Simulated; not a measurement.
BeBr₂: the gap from level to level

A database entry relaxed whole under r2SCAN at zero pressure (Ibam, No. 72):

```
Be Br
1.0
    -2.87717    5.37409    2.78086
     2.87717   -5.37409    2.78086
     2.87717    5.37409   -2.78086
Be Br
2 4
Direct
  0.25000 0.25000 0.00000
  0.75000 0.75000 0.00000
  0.11172 0.20807 0.31979
  0.88828 0.79193 0.68021
  0.38828 0.70807 0.09635
  0.61172 0.29193 0.90365
```

Its volume is 28.67 Å³ an atom, +7.1 % against the entry's 26.77, a cell as deposited in COD (2000).

Single points on this cell with plane-wave PAW DFT (r2SCAN 500 eV, hybrids 420 eV; fermi-dirac occupations of width 0.020 eV; no moments): r2SCAN on a 8×8×8 Γ-centred mesh; HSE06 on a 4×4×4 Γ-centred mesh; PBE0 on a 4×4×4 Γ-centred mesh.

What does each level give for gap and charges?

The runs give:

```
 level  gap (eV), or kind  pressure (GPa)  Bader charge of Be (e)  Bader charge of Br (e)
r2SCAN               5.96             0.0                   +1.69                   -0.84
 HSE06               6.51             0.0                   +1.67                   -0.83
  PBE0               7.23             0.0                   +1.67                   -0.84
```

Under r2SCAN the gap is 5.96 eV, over mesh and band path. HSE06 moves it by +0.54 eV and PBE0 by +1.27 eV; PBE0 keeps its exact exchange at long range, which widens the gap over HSE06's by 0.73 eV on their common mesh.

Caveats: the relaxation kept the start's symmetry; HSE06 is read on its mesh and at the zone's corners, PBE0 on its mesh alone; hybrid pressures are good to a few tenths of a GPa; no spin-orbit coupling, which narrows gaps of heavier elements; no dispersion correction, so weakly bound layers or chains stand too far apart and gaps read wide; pressure is positive in compression.

Timing: 4 timed runs behind this (inputs of 6 atoms) took 72 s to 4.2 min of wall time each, on 2 threads of Intel Xeon Platinum 8488C (Sapphire Rapids). Launch command: `dft run input.yaml --threads 2 --pin off --max-ram 5632MiB --backend cpu --events-out ev --progress --plain --runs-dir out`. The hosts were shared, so the times are rough. The program was a development build.
